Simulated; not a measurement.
**Eu on a Cd site in CdTe: two starts of the same cell (charge +1)**

Computed with a plane-wave PAW code (scalar-relativistic, PAW set soft_2): PBE+U (Eu 6 eV), collinear spin, 420 eV cutoff, k-mesh 2×2×2 shifted by half a step.

The host crystal:

```yaml
crystal:
  lattice:
    - [0.00000, 3.31002, 3.31002]
    - [3.31002, 0.00000, 3.31002]
    - [3.31002, 3.31002, 0.00000]
  atoms:
    - { symbol: Cd, position: [0.00000, 0.00000, 0.00000] }
    - { symbol: Te, position: [0.25000, 0.25000, 0.25000] }
```

The dopant sits at (0.000, 0.000, 0.000) in fractions of that cell, in a supercell of 32 atoms (matrix rows [[1,1,1],[1,-3,1],[1,1,-3]]). Both runs start Eu with the same moment, and its neighbours at different places; then the atoms relax.

```tsv
start	starting moment on Eu (μB)	final moment along the start's (μB)	moment of the cell (μB)	4f electrons (Löwdin, with covalent weight)	nearest neighbours (Å)	gap on the mesh (eV)	carrier in a band of the host
first (3.13 Å to the neighbours)	6	6.93	8.00	7.0	4 Te at 3.15	0.00	yes
second (3.25 Å to the neighbours)	6	6.94	8.00	7.0	4 Te at 3.16	0.00	yes
```

Q: Which start ends lower?

A: Neither: both end within 0.01 eV.

Caveats: a carrier lies in a band of the host or at its edge, so the energy may hold band filling; bands were filled unevenly over the k points at some point of the run; open f or d shells may hold a state above the lowest; the supercell is small; the atoms kept the symmetry of the start, so a distorted state could lie lower.

Time and hardware: 7 of the runs behind this needed 1.4 s to 2.9 min of wall time each (median 14 s), on 8 threads of Arm Neoverse V2. For example: PBE cell relaxation (2 atoms), 1.8 s; PBE phonon run, 10 s; PBE single point (32 atoms), 14 s; PBE+U relaxation (3 runs, 32 atoms), 1.9 to 2.9 min each. The times give a sense of scale, and aren't a controlled comparison. The machines were shared, so the times are rough. The program was a development build.
